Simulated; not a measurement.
**NbB2: response to strain**

Aim: deform NbB2 (zz strain of -2 %) and compute stress, forces and field gradients with LAPW, PAW and all-electron datasets made for the crystal.

Computed with an electronic-structure code (DFT PBEsol, scalar-relativistic, unless a step's input says otherwise).

## Step 1: The structure to begin with

Symmetry: P6/mmm, No. 191, hexagonal system. The conventional cell has a = 3.110 Å, b = 3.110 Å, c = 3.270 Å, α = 90.00°, β = 90.00°, γ = 120.00°. Nb (site symmetry 6/mmm) is surrounded by 12 B at 2.43 Å. B (site symmetry -6m2) has 3 B at 1.80 Å and 6 Nb at 2.43 Å as nearest neighbours.

As a file:

```cif
data_structure
_symmetry_space_group_name_H-M 'P6/mmm'
_symmetry_Int_Tables_number 191
_cell_length_a 3.1100
_cell_length_b 3.1100
_cell_length_c 3.2700
_cell_angle_alpha 90.000
_cell_angle_beta 90.000
_cell_angle_gamma 120.000
_cell_volume 27.39
loop_
_atom_site_label
_atom_site_type_symbol
_atom_site_symmetry_multiplicity
_atom_site_Wyckoff_symbol
_atom_site_fract_x
_atom_site_fract_y
_atom_site_fract_z
_atom_site_occupancy
Nb1 Nb 1 a 0.00000 0.00000 0.00000 1
B1 B 2 d 0.33333 0.66667 0.50000 1
```

The file gives the conventional cell by its symmetry; the runs use the cell typed in the input.

Atoms are numbered in the order of the input: Nb1, B2, B3.

## Step 2: After the deformation

Space group P6/mmm before, P6/mmm after.

## Step 3: LAPW, all electrons

input.yaml

```yaml
crystal:
  lattice:
    - [3.1100004305, 0.0, 0.0]
    - [-1.5550002153, 2.6933393786, 0.0]
    - [0.0, 0.0, 3.2046]
  atoms:
    - { symbol: Nb, position: [0.0, 0.0, 0.0] }
    - { symbol: B, position: [0.3333333333, 0.6666666667, 0.5] }
    - { symbol: B, position: [0.6666666667, 0.3333333333, 0.5] }
kpoints:
  mp_grid: { grid: [15, 15, 13] }
  band_path:
    path:
      - [0.0, 0.0, 0.0]
      - [0.5, 0.0, 0.0]
      - [0.3333333333, 0.3333333333, 0.0]
      - [0.0, 0.0, 0.0]
      - [0.0, 0.0, 0.5]
      - [0.5, 0.0, 0.5]
      - [0.3333333333, 0.3333333333, 0.5]
      - [0.0, 0.0, 0.5]
      - [0.5, 0.0, 0.5]
    npoints: 5
scf:
  occupations: { method: fermi_dirac, width: 0.08 }
hamiltonian:
  xc: pbesol
  pseudopotentials: { kind: all_electron, lapw: { basis_error: 0.001 } }
output:
  forces: true
  stress: true
  eigenvalues: true
```

The run is started by

```console
$ dft run input.yaml --threads 1 --pin off --max-ram 4096MiB --backend cpu --events-out ev --progress --plain --runs-dir out
```

The program printed (excerpt; [...] marks lines left out):

```text
LAPW: plane waves up to 8.802 Å⁻¹, error target 1.0e-3 eV per atom; small_component_spin mean_spin; B in spheres of 0.898 Å, 5 of its electrons in bands, Dirac shells []; Nb in spheres of 1.238 Å, 31 of its electrons in bands, Dirac shells []
[...]
Pseudopotentials: kind: all_electron
Pseudopotential: Nb, LAPW, valence charge 31, Koelling and Harmon's equation, gaussian nucleus
Pseudopotential: B, LAPW, valence charge 5, Koelling and Harmon's equation, gaussian nucleus
Functional definition: PBEsol
[...]
Crystal: 3 atoms, lattice volume = 26.843 Å³
Basis set: ecut = 295.16902106555443 eV, 315 PW (Γ), exchange–correlation at level 2
Bands: 25, of which v1, the nominal top of the filled ones, is band 21 counted from 1 (20 counted from 0)
Symmetry: 24 space group operations
Space group: P6/mmm (ITA 191), of the structure as read, at distance tolerance 3.0e-5 Å
k-points: 189 of 2925
[...]
SCF iter   1: F=—  HF=-105240.277616 eV  |F-HF|=—  |Δ(HF+E_count)|=         —  Δρ=1.31e-1  dr2=8.32e0  ethr=2.03e-2  ⟨swp⟩=2.0  Hψ=31478  notcnv=0
[...]
the basis was enlarged: its passes take 36.1 KiB over the memory plan, 1 of 1 planned eigensolver slots
[...]
SCF iter   8: F=-105237.155776 eV  HF=-105237.155776 eV  |F-HF|=9.15e-9  |Δ(HF+E_count)|=   6.76e-8  Δρ=4.26e-6  dr2=7.06e-9  ethr=2.80e-10  ⟨swp⟩=3.0  Hψ=14197  notcnv=0
[...]
NSCF: frozen V_eff on 41 k-points
SCF converged after 8 iterations
Free energy (F): -105237.155776 eV
[...]
E sigma→0 (E₀):  -105237.145411 eV
Entropy (-TS):   -0.020729 eV (-6.910 meV/atom)
Fermi energy:    20.648388 eV
[...]
--- Forces (eV/Å), atoms counted from 1 ---
  atom   1  Nb     0.00000000     0.00000000     0.00000000
  atom   2  B     -0.00000000     0.00000000     0.00000000
  atom   3  B      0.00000000     0.00000000     0.00000000
[...]
--- Stress (GPa, compression-positive) ---
        1.613932       0.000000       0.000000
        0.000000       1.613932       0.000000
        0.000000       0.000000      11.296946
  P = ⅓ Tr σ = 4.8416 GPa (48.416 kbar)
--- Band table (eV; the first three rows and the last of 189) ---
  k-point 0: bands = ["-414.6999", "-322.8500", "-322.8319", "-322.8319", "-172.7074", "-172.6993", "-172.6993", "-172.6879", "-172.6879", "-152.4850", "-152.4725", "-34.9526", "-11.1386", "-10.7559", "-10.7559", "6.1988", "15.9013", "15.9013", "16.2173", "17.7894", "21.9380", "21.9380", [...]
[...]
```

Wall time 41 s (1 thread of Arm Neoverse V1, shared host); peak memory 0.53 GiB.

Result: pressure 4.84 GPa; no gap.

## Step 4: PAW on the default files

input.yaml

```yaml
crystal:
  lattice:
    - [3.1100004305, 0.0, 0.0]
    - [-1.5550002153, 2.6933393786, 0.0]
    - [0.0, 0.0, 3.2046]
  atoms:
    - { symbol: Nb, position: [0.0, 0.0, 0.0] }
    - { symbol: B, position: [0.3333333333, 0.6666666667, 0.5] }
    - { symbol: B, position: [0.6666666667, 0.3333333333, 0.5] }
kpoints:
  mp_grid: { grid: [15, 15, 13] }
scf:
  occupations: { method: fermi_dirac, width: 0.08 }
hamiltonian:
  xc: pbesol
  pseudopotentials: { kind: paw }
output:
  forces: true
  stress: true
  eigenvalues: true
  efg: { contact_densities: true }
```

The run is started by

```console
$ dft run input.yaml --threads 1 --pin off --max-ram 4096MiB --backend cpu --events-out ev --progress --plain --runs-dir out
```

The program printed (excerpt; [...] marks lines left out):

```text
Nb: output.efg is read without spin–orbit coupling, which moves field gradients at and beside such atoms by some per cent and up to a factor of two; PAW files take it under magnetization.noncollinear and magnetization.spin_orbit
[...]
Pseudopotentials: kind: paw
Pseudopotential: Nb, paw, valence charge 13, recommended cutoff 420 eV (normal)
Pseudopotential: B, paw, valence charge 3, recommended cutoff 420 eV (normal)
[... 1 set-up line as earlier in the session ...]
[...]
Crystal: 3 atoms, lattice volume = 26.843 Å³
Basis set: ecut = 420 eV, 527 PW (Γ), exchange–correlation on 48×48×48 points (8 copies of the dense FFT grid, shifted against one another)
Bands: 14, of which v1, the nominal top of the filled ones, is band 10 counted from 1 (9 counted from 0)
[... 2 set-up lines as earlier in the session ...]
k-points: 189 of 2925
[...]
--- Stress (GPa, compression-positive) ---
        1.670347       0.000000       0.000000
       -0.000000       1.670347       0.000000
        0.000000       0.000000      11.310094
  P = ⅓ Tr σ = 4.8836 GPa (48.836 kbar)
--- PAW observables at the nuclei: V_zz in 10²¹ V/m², potentials from the cell's mean, atoms counted from 1 ---
  atom   1  Nb V_zz =    +3.749724   η = 0.0000   by run symmetry: allowed
            electrostatic potential = -6144.571688 V   contact ρ = 540024.221605 e/Å³
  atom   2  B  V_zz =    -0.041031   η = 0.0000   by run symmetry: allowed
            electrostatic potential = -335.156969 V   contact ρ = 481.226604 e/Å³
  atom   3  B  V_zz =    -0.041031   η = 0.0000   by run symmetry: allowed
            electrostatic potential = -335.156969 V   contact ρ = 481.226604 e/Å³
--- Band table (eV; the first three rows and the last of 189) ---
  k-point 0: bands = ["-36.5634", "-12.7543", "-12.3701", "-12.3701", "4.5865", "14.2898", "14.2898", "14.6056", "16.1790", "20.3241", "20.3241", "22.5621", "22.5621", "22.9308"]
[...]
```

Run time: 5.8 s. Hardware: 1 thread of Arm Neoverse V1, shared host; peak memory 0.38 GiB.

Read from it: pressure 4.88 GPa; no gap; Vzz Nb1 3.75 (η = 0.00), B2 -0.04 (η = 0.00) (10²¹ V/m²).

## Step 5: Datasets made for this crystal

input.yaml: that of step 4 with these lines changed.

```diff
@@ -15,3 +15,3 @@
   xc: pbesol
-  pseudopotentials: { kind: paw }
+  pseudopotentials: { kind: all_electron, datasets: crystal }
 output:
```

The run is started by

```console
$ dft run input.yaml --threads 1 --pin off --max-ram 4096MiB --backend cpu --events-out ev --progress --plain --runs-dir out
```

The program printed:

```text
hamiltonian.pseudopotentials.datasets: crystal makes datasets for this crystal and solves the spheres of its atoms anew in each pass: cutoff 320.0 eV, the density's 1280.0 eV; for an error of 0.50 meV an atom under PBE, 1.5 meV for the cell; an energy difference from a run of another recipe may be off by several times the error for the cell, under r2SCAN by more, where some 0.1 meV an atom stays at smaller errors; B in spheres of 0.894 Å, 3 of its electrons in bands; Nb in spheres of 1.376 Å, 13 of its electrons in bands
Nb: output.efg is read without spin–orbit coupling, which moves field gradients at and beside such atoms by some per cent and up to a factor of two; PAW files take it under magnetization.noncollinear and magnetization.spin_orbit
Engine: dft
[... 1 set-up line as earlier in the session ...]
Pseudopotential: Nb, paw, valence charge 13, recommended cutoff 320 eV (normal), Koelling and Harmon's equation, gaussian nucleus
Pseudopotential: B, paw, valence charge 3, recommended cutoff 320 eV (normal), Koelling and Harmon's equation, gaussian nucleus
[... 1 set-up line as earlier in the session ...]
  exchange = pbesol_x
  correlation = pbesol_c
Crystal: 3 atoms, lattice volume = 26.843 Å³
Basis set: ecut = 320 eV, 363 PW (Γ), exchange–correlation on 40×40×40 points (8 copies of the dense FFT grid, shifted against one another)
Bands: 14, of which v1, the nominal top of the filled ones, is band 10 counted from 1 (9 counted from 0)
[... 2 set-up lines as earlier in the session ...]
k-points: 189 of 2925
Non-local potential: Nb, projectors of the file, l = 0: 2, l = 1: 2, l = 2: 2
Non-local potential: B, projectors of the file, l = 0: 1, l = 1: 1
PAW form: soft (Blöchl's): semilocal exchange-correlation on the pseudo side does not see the compensation charge
PAW one-centre angular grid: Nb, 590 points (default); XC on its mesh's 1889 points in the sphere
PAW one-centre angular grid: B, 110 points (default); XC on its mesh's 1939 points in the sphere
Initial density: superposition of atomic densities (neutral atoms: chi_scale 0, normalization atom)
Initial wavefunctions: pseudopotential atomic-orbital guess
Functional: x = pbesol(κ = 0.804, μ = 0.12345679012345678), c = pbesol(β = 0.046)
iter 1 solved again at ethr=5.71e-2 eV; its pass at ethr=1.00e-1 eV (dr2=1.08e1 eV) is discarded
SCF iter   1: F=—  HF=-105239.905535 eV  |F-HF|=—  |Δ(HF+E_count)|=         —  Δρ=1.50e-1  dr2=1.12e1  ethr=5.71e-2  ⟨swp⟩=2.0  Hψ=14061  notcnv=0
preconditioner: auto → none  [metal: Δε(μ)=0.028 eV  Ē_g=10.896 eV  σ=0.080 eV  W_gap=0.09  n_scr=8 (ndim 8)  ℏωp=23.8 eV  f_vac=0.000  D(μ)=1.07/eV (n_scr^D=8)  sad-step TF]
SCF iter   2: F=—  HF=-105237.741573 eV  |F-HF|=—  |Δ(HF+E_count)|=    2.16e0  Δρ=7.10e-2  dr2=2.47e0  ethr=5.71e-2  ⟨swp⟩=2.7  Hψ=5504  notcnv=0  defer=11
SCF iter   3: F=—  HF=-105237.226040 eV  |F-HF|=—  |Δ(HF+E_count)|=   5.16e-1  Δρ=3.34e-2  dr2=4.94e-1  ethr=1.30e-2  ⟨swp⟩=3.7  Hψ=7278  notcnv=0  defer=4
iter 4 solved again at ethr=8.66e-6 eV; its pass at ethr=2.60e-3 eV (dr2=1.65e-3 eV) is discarded
SCF iter   4: F=—  HF=-105237.153432 eV  |F-HF|=—  |Δ(HF+E_count)|=   7.26e-2  Δρ=3.14e-3  dr2=1.85e-3  ethr=8.66e-6  ⟨swp⟩=3.1  Hψ=13460  notcnv=0
SCF iter   5: F=—  HF=-105237.156226 eV  |F-HF|=—  |Δ(HF+E_count)|=   2.79e-3  Δρ=1.65e-3  dr2=6.36e-4  ethr=8.66e-6  ⟨swp⟩=3.4  Hψ=6218  notcnv=0
SCF iter   6: F=—  HF=-105237.156672 eV  |F-HF|=—  |Δ(HF+E_count)|=   4.46e-4  Δρ=4.86e-4  dr2=8.56e-5  ethr=3.35e-6  ⟨swp⟩=3.0  Hψ=6346  notcnv=0
SCF iter   7: F=—  HF=-105237.156601 eV  |F-HF|=—  |Δ(HF+E_count)|=   7.07e-5  Δρ=3.50e-5  dr2=1.83e-7  ethr=4.51e-7  ⟨swp⟩=3.0  Hψ=5228  notcnv=0
SCF iter   8: F=—  HF=-105237.156602 eV  |F-HF|=—  |Δ(HF+E_count)|=   5.47e-7  Δρ=1.94e-5  dr2=1.51e-7  ethr=9.64e-10  ⟨swp⟩=4.0  Hψ=6869  notcnv=0
SCF iter   9: F=-105237.156602 eV  HF=-105237.156602 eV  |F-HF|=4.37e-10  |Δ(HF+E_count)|=   9.15e-9  Δρ=1.65e-6  dr2=3.13e-10  ethr=7.94e-10  ⟨swp⟩=2.9  Hψ=4833  notcnv=0  defer=1
SCF 1 converged in 9 iterations: F = -105237.156607 eV  dr2 = 3.13e-10
  Residual-converged pass: ⟨swp⟩=3.5  Hψ=5840  notcnv=0  max |occ|·‖R‖ = 6.4e-6 eV (tolerance 6.5e-6 eV)  dr2=2.78e-10  dr2_onsite=4.84e-10  max |Δocc| = 1.5e-8
SCF converged after 9 iterations
Free energy (F): -105237.156607 eV
Harris-Foulkes:  -105237.156607 eV  (|F-HF|=4.37e-10)
Internal energy: -105237.135878 eV  (E = F + TS)
E sigma→0 (E₀):  -105237.146243 eV
Entropy (-TS):   -0.020730 eV (-6.910 meV/atom)
Past the cutoff: the bands carry plane waves up to 1.75 times it, of which those up to 1.5 times it add -0.000390 eV an atom, each by itself; the spheres take 0.000214 eV an atom off the energy for waves past 1.75 times it
By the cutoff:   a pressure is off by up to 0.009 GPa (1.2 times the spheres' own share and the shells' term, over an atom's volume, and 0.004 GPa: a bound that held against runs at twice the plane waves)
Past the cutoffs: a stress includes 0.0020 GPa for waves and charges beyond them, in addition to the slope of what the spheres take
In the spheres:  the bands' charges fall short by 1.1e-6 e at most (sound up to 1e-3)
Fermi energy:    20.648277 eV
--- Per-component energies (eV) ---
  The terms above E_closure are by the made datasets' own strengths, without shells solved beside the bands.
--- Forces (eV/Å), atoms counted from 1 ---
  atom   1  Nb    -0.00000000     0.00000000     0.00000000
  atom   2  B     -0.00000000     0.00000000     0.00000000
  atom   3  B      0.00000000    -0.00000000     0.00000000
  max |Σ_I F_I| component: 7.40e-17 eV/Å
--- Stress (GPa, compression-positive) ---
        1.617037      -0.000000       0.000000
       -0.000000       1.617037       0.000000
        0.000000       0.000000      11.302798
  P = ⅓ Tr σ = 4.8456 GPa (48.456 kbar)
--- PAW observables at the nuclei: V_zz in 10²¹ V/m², potentials from the cell's mean, atoms counted from 1 ---
  atom   1  Nb V_zz =    +3.707613   η = 0.0000   by run symmetry: allowed
            electrostatic potential = -6142.709254 V   contact ρ = 540079.044296 e/Å³
  atom   2  B  V_zz =    -0.012908   η = 0.0000   by run symmetry: allowed
            electrostatic potential = -334.413058 V   contact ρ = 481.250119 e/Å³
  atom   3  B  V_zz =    -0.012908   η = 0.0000   by run symmetry: allowed
            electrostatic potential = -334.413058 V   contact ρ = 481.250119 e/Å³
--- Band table (eV; the first three rows and the last of 189) ---
  k-point 0: bands = ["-34.9527", "-11.1385", "-10.7561", "-10.7561", "6.1989", "15.9012", "15.9012", "16.2172", "17.7894", "21.9379", "21.9379", "24.1761", "24.1761", "24.5455"]
  k-point 1: bands = ["-34.9507", "-11.1681", "-10.7537", "-10.7537", "6.3052", "15.8711", "15.9734", "15.9734", "18.0907", "21.4563", "21.4563", "23.9305", "23.9305", "24.5424"]
  k-point 2: bands = ["-34.9451", "-11.2491", "-10.7467", "-10.7467", "6.6128", "15.1336", "16.1891", "16.1891", "18.7279", "20.5945", "20.5945", "23.2741", "23.2741", "24.5335"]
  k-point 188: bands = ["-34.8192", "-11.4160", "-11.2159", "-11.2159", "10.2534", "10.2534", "14.4873", "16.1240", "16.1240", "23.0949", "25.4190", "25.4190", "25.9380", "25.9380"]
  guard bands above this table: 0 of the run's 14 bands, where the rule asks 2: the bands that hold charge and the lowest empty level above them stay in the table. A level can be missing at the table's top as with no guard band: raise scf.n_extra_bands
```

Run time: 20 s. Hardware: 1 thread of Arm Neoverse V1, shared host; peak memory 0.54 GiB.

This run gives: pressure 4.85 GPa; no gap; Vzz Nb1 3.71 (η = 0.00), B2 -0.01 (η = 0.00) (10²¹ V/m²).

## Step 6: Stress and forces compared

Stress (GPa, compression positive):

```csv
method,xx,yy,zz,yz,xz,xy
LAPW,1.61,1.61,11.30,0.00,0.00,0.00
PAW,1.67,1.67,11.31,0.00,0.00,0.00
crystal datasets,1.62,1.62,11.30,0.00,0.00,0.00
```

| method | pressure (GPa) | Vzz Nb1 (10²¹ V/m²) | Vzz B2 (10²¹ V/m²) | SCF cycles, all passes |
| --- | --- | --- | --- | --- |
| LAPW | 4.84 | – | – | 8 |
| PAW | 4.88 | 3.75 | -0.04 | 6 |
| crystal datasets | 4.85 | 3.71 | -0.01 | 9 |

## Step 7: Summary of results

| quantity | value |
| --- | --- |
| pressure | LAPW 4.84, PAW 4.88, crystal datasets 4.85 GPa |
| largest shear or deviatoric stress (LAPW) | 6.46 GPa |

The largest part of the stress beyond the pressure is 6.46 GPa in size, in the zz component; the atoms are carried along and not relaxed. No run of the undeformed cell stands beside it, so the pressure holds what the given cell had before the change. PAW: stress within 0.06 GPa of LAPW. Crystal datasets: stress within 0.01 GPa of LAPW.
